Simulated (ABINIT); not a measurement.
BaC2 in ABINIT: the effect of functional

The system is BaC2.

```xyz
3
Lattice="-2.2035 2.2035 3.6345 2.2035 -2.2035 3.6345 2.2035 2.2035 -3.6345" Properties=species:S:1:pos:R:3 pbc="T T T"
Ba    0.0000    0.0000    0.0000
C     0.0000    0.0000    3.0020
C     0.0000    0.0000    4.2670
```

The cell comes from a database or a generator and needn't be the stable form of this composition.

Alike in all runs:

```yaml
Program: ABINIT 10.8.3 (patched build)
Task: band structure
k_mesh: 9 × 9 × 9
Occupations: fermi-dirac, width 0.05 eV
Spin: no spin polarisation
```

```tsv
functional	potentials or basis	cutoff	gap on the mesh (eV)	pressure (GPa)	largest force (eV/Å)
PBEsol	PseudoDojo NC SR PBEsol v0.4.1 standard	1116 eV	?	?	?
LDA	JTH PAW LDA v2.0	517 eV	1.50	-3.8	0.55
r2SCAN	JTH PAW PBE v2.0	626 eV	1.87	0.1	0.52
```

Q: What does the run with functional PBEsol give?

A: gap on the mesh 1.56 eV; pressure -2.0 GPa; largest force 0.08 eV/Å.

Caveats: spin-orbit coupling is left out, which moves the levels of the heavy elements; this set's barium file shifts pressures by 1.5 GPa and gaps by 0.1 eV against other sets (some runs); the atomic spheres overlap (some runs); this set's barium file shifts pressures by 1 GPa against other sets (some runs); this release of the barium file is off (some runs); the PAW data sets were made with another functional, which shifts forces and pressure a little (some runs).

A k mesh can miss the band edges.

Wall-clock times with 3 atoms in the input: LDA band structure, 31 s; PBEsol band structure, 2 min; r2SCAN band structure, 2.3 min. They ran on 4 MPI ranks of Arm Neoverse V2. Launch command: `mpirun --bind-to none -np 4 abinit run.abi > log 2>&1`. Each time covers all that its run computed. The hosts were shared with other jobs.
